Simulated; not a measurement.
Input for the program (plane-wave DFT, PAW):

```yaml
crystal:
  lattice:
    - [6.739716, 0.235015, -0.111465]
    - [0.237177, 6.66874, -1.41667]
    - [-0.10041, -1.40281, 6.110034]
  atoms:
    - { symbol: Ba, position: [0.1212724224, 0.5270016882, 0.5051470415] }
    - { symbol: Ba, position: [0.316685062, 0.2314275108, 0.8765906969] }
    - { symbol: Ba, position: [0.8555886873, 0.9336851169, 0.2167775302] }
    - { symbol: Ga, position: [0.6818865877, 0.8684431068, 0.685617566] }
    - { symbol: Ga, position: [0.6625228403, 0.4726272593, 0.7093931625] }
    - { symbol: Ga, position: [0.3911470433, 0.8137688231, 0.3363481054] }
    - { symbol: Si, position: [0.8283791432, 0.300584029, 0.960781723] }
    - { symbol: Si, position: [0.6315879595, 0.4823451786, 0.3065274079] }
    - { symbol: Si, position: [0.420158066, 0.7774894943, 0.9341460337] }
basis:
  ecutwfc: 420
kpoints:
  mp_grid: { grid: [5, 6, 6] }
hamiltonian:
  xc: pbe
scf:
  occupations: { method: gaussian, width: 0.1 }
  n_extra_bands: 8
output:
  forces: true
  stress: true
  eigenvalues: true
  populations: true
  dos:
    method: { smearing: { sigma: 0.1, scheme: gaussian } }
    projected: true
    de: 0.02
  write_density: true
  write_potential: true
  elf: true
  volumetric_format: npy
```

Run as
```bash
dft run input.yaml --threads 2 --pin off --max-ram 4096MiB --backend cpu --events-out ev --progress --plain --runs-dir out
```

Level of theory: DFT PBE, scalar-relativistic, plane waves, PAW.

Abridged output (final results; tables in files aren't shown):

```
SCF 1 converged in 9 iterations: F = -31107.473287 eV  dr2 = 6.73e-8
SCF converged after 9 iterations
Free energy (F): -31107.473287 eV
Harris-Foulkes:  -31107.473287 eV  (|F-HF|=6.93e-8)
Internal energy: -31107.453072 eV  (E = F + TS)
E sigma→0 (E₀):  -31107.463179 eV
Entropy (-TS):   -0.020215 eV (-2.246 meV/atom)
Fermi energy:    7.836820 eV
--- Per-component energies (eV) ---
  E_band       = -313.076348
  E_kinetic    = 968.825298
  E_local      = -8318.439567  (includes V_loc(G=0)·N_el)
  E_nonlocal   = 1515.072743
  E_hartree    = 3787.511994
  E_xc         = -877.401246
  E_vxc        = -721.180049  (∫ρ·V_xc dr)
  E_paw        = -23172.448782  (= ΣΔE_a)
  E_vpaw       = -1332.376350  (= ΣTr[D̂ρ^β])
  E_aug_tail   = -0.000326  (compensation charges beyond the density's cutoff)
  E_ewald      = -5010.573186
  E_smearing   = -0.020215  (= −TS)
--- Forces (eV/Å), atoms counted from 1 ---
  atom   1  Ba    -0.01030853     0.01902777    -0.00097997
  atom   2  Ba     0.01635192    -0.00662896     0.00839122
  atom   3  Ba    -0.02802658    -0.01138889    -0.01373697
  atom   4  Ga     0.02054695     0.01997163     0.01569611
  atom   5  Ga     0.02859860    -0.00104496    -0.03435376
  atom   6  Ga    -0.00584911     0.01219231    -0.00911065
  atom   7  Si    -0.03408047    -0.02500617     0.03846166
  atom   8  Si     0.06026245    -0.01108063    -0.01900595
  atom   9  Si    -0.04754081     0.00396129     0.01462212
--- Stress (GPa, compression-positive) ---
        0.028948      -0.047386       0.001327
       -0.047386      -0.071375       0.030162
        0.001327       0.030162       0.166783
  P = ⅓ Tr σ = 0.0415 GPa (0.415 kbar)
--- Band table (eV; the first three rows and the last of 92) ---
  k-point 0: bands = ["-20.4652", "-20.3097", "-20.0447", "-6.9619", "-6.9494", "-6.9436", "-6.9006", "-6.8817", "-6.7945", "-6.7600", "-6.7514", "-6.7458", "-6.7089", "-6.5602", "-6.5499", "-6.5355", "-6.5149", "-6.4851", "-5.9690", "-5.8768", "-5.7064", "-5.6160", "-5.5556", "-5.5466", "-5.3369", "-5.3006", "-5.2759", "-1.9692", "0.1322", "1.3560", "1.7859", "2.4629", "3.5707", "5.0171", "5.5749", "5.9441", "6.2863", "6.6766", "6.9794", "7.2996", "7.8278", "8.1639", "8.6349", "9.1165", "9.6859", "10.2562", "10.3321", "10.5674", "11.0762"]
  k-point 1: bands = ["-20.4636", "-20.3099", "-20.0461", "-6.9614", "-6.9490", "-6.9434", "-6.9004", "-6.8817", "-6.7936", "-6.7598", "-6.7527", "-6.7460", "-6.7096", "-6.5597", "-6.5492", "-6.5352", "-6.5156", "-6.4855", "-5.9811", "-5.8798", "-5.7310", "-5.5989", "-5.5501", "-5.5319", "-5.3460", "-5.3046", "-5.2730", "-1.8514", "0.0181", "0.7459", "2.3537", "2.6674", "3.5480", "5.2526", "5.5906", "6.0189", "6.2505", "6.5215", "6.8340", "7.4911", "7.7933", "8.2320", "8.5759", "9.3163", "9.6144", "10.0750", "10.3539", "10.4806", "10.6715"]
  k-point 2: bands = ["-20.4602", "-20.3105", "-20.0490", "-6.9605", "-6.9483", "-6.9430", "-6.9001", "-6.8816", "-6.7913", "-6.7592", "-6.7557", "-6.7465", "-6.7111", "-6.5588", "-6.5478", "-6.5346", "-6.5172", "-6.4862", "-5.9933", "-5.8959", "-5.7463", "-5.5981", "-5.5449", "-5.5228", "-5.3622", "-5.3097", "-5.2452", "-1.5298", "-0.4425", "0.4211", "2.3090", "3.3533", "3.8365", "5.3044", "5.7644", "5.9020", "6.4256", "6.5969", "7.1416", "7.3559", "7.5015", "8.3819", "8.7129", "8.9338", "9.4721", "9.5796", "10.0984", "10.4041", "10.5254"]
  k-point 91: bands = ["-20.4621", "-20.3108", "-20.0464", "-6.9590", "-6.9477", "-6.9409", "-6.9005", "-6.8792", "-6.7936", "-6.7594", "-6.7538", "-6.7463", "-6.7103", "-6.5595", "-6.5462", "-6.5357", "-6.5190", "-6.4863", "-6.0008", "-5.8712", "-5.8232", "-5.5862", "-5.5608", "-5.5134", "-5.3880", "-5.2974", "-5.2554", "-1.4901", "-0.0886", "0.7440", "2.3535", "2.8258", "3.5859", "4.9686", "5.4057", "5.8348", "6.3075", "6.5209", "6.7110", "7.3179", "7.7749", "8.3740", "8.7814", "9.2792", "9.5796", "9.8455", "10.0794", "10.4319", "10.6990"]
--- Löwdin populations: 9 sites ---
  site symbol q [e]
     0     Ba      8.3301
     1     Ba      8.2868
     2     Ba      8.2669
     3     Ga     13.7044
     4     Ga     13.6022
     5     Ga     13.9245
     6     Si      4.6449
     7     Si      4.3548
     8     Si      4.6241
  spilling = 0.015573 (of n_electrons = 81.000000)
```

The calculation finished and met its thresholds.

Time: 45 s on 2 threads of Intel(R) Xeon(R) 6975P-C (Granite Rapids) (shared host), peak memory 1.1 GiB.